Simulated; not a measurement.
Input and command of a calculation (plane waves; scalar-relativistic PAW potentials unless the input names others):

```yaml
crystal:
  lattice:
    - [3.9308373144, 0.0, 0.0]
    - [-1.9654186572, 3.4042049724, 0.0]
    - [0.0, 0.0, 5.8133399712]
  atoms:
    - { symbol: Hf, position: [0.0, 0.0, 0.0] }
    - { symbol: S, position: [0.6666666667, 0.3333333333, 0.76395205] }
    - { symbol: S, position: [0.3333333333, 0.6666666667, 0.23604795] }
basis:
  ecutwfc: "30 meV"
kpoints:
  mp_grid: { grid: [12, 12, 6] }
hamiltonian:
  xc: pbe
  dispersion: d3bj
scf:
  occupations: { method: gaussian, width: 0.05 }
  max_iter: 100
output:
  forces: true
  eigenvalues: true
  stress: true
```

```bash
dft run input.yaml --threads 1 --pin off --max-ram 2560MiB --backend cpu --events-out ev --progress --plain --runs-dir out
```

Q: Will this input run?

A: The program refuses it, because of a cutoff in the wrong unit (basis.ecutwfc: 420 → "30 meV"). With the sound run's settings it is accepted.

Abridged log:
```
Error: inconsistent input (basis.ecutwfc, kpoints): the smallest per-k basis holds n_pw = 0 plane waves (k-point 1, counted from 0 among those solved) but the deck needs at least 20 band(s) per channel, and no run solves more bands than the smallest per-k basis has plane waves; raise basis.ecutwfc until the smallest per-k basis, which caps the automatic band count, holds at least 20 plane waves
```